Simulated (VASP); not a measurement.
Runs of VASP 6.6.1 on BaAlGeH. It takes space group P3m1 (No. 156, trigonal). The conventional cell has a = 4.345 Å, b = 4.345 Å, c = 5.216 Å, α = 90.00°, β = 90.00°, γ = 120.00°. Around Ba (site symmetry 3m) lie 3 H at 2.60 Å. Around Al (site symmetry 3m) lie 1 H at 1.73 Å. Ge (site symmetry 3m) is surrounded by 3 Al at 2.55 Å. Around H (site symmetry 3m) lie 1 Al at 1.73 Å. 

```tsv
level	smearing	gap on the mesh (eV)	pressure (GPa)	largest force (eV/Å)
PBE	fermi-dirac 0.1 eV	0.83	1.3	0.06
PBE	gaussian 0.1 eV	0.83	1.3	0.06
BLYP	gaussian 0.1 eV	0.95	3.8	(a)
PBE	fermi-dirac 0.0046 eV	0.83	1.3	0.06
```

Alike in all rows: task single point; potentials or basis VASP PAW PBE potentials, release 64 (Ba_sv, Al, Ge_d, H); no spin polarisation; cell as given; k mesh 6 × 6 × 4; cutoff (eV) 520.

Task: Fill in the values left out.

Result: (a) 0.10.

Caveats: spin-orbit coupling is left out, which moves the levels of the heavy elements; the PAW data sets were made with another functional, which shifts forces and pressure a little (some runs).

A k mesh can miss the band edges, and the runs leave out spin-orbit coupling on Ba, Ge.

Wall time of the runs with 4 atoms in the input: PBE single point (3 runs), 14 to 35 s each; BLYP single point, 26 s. They ran on one MPI rank of Intel Xeon 6975P-C (Granite Rapids). Launch command: `mpirun -np 1 vasp_std > vasp.out`. Each time covers all that its run computed. The hosts were shared with other jobs, which can slow a run.
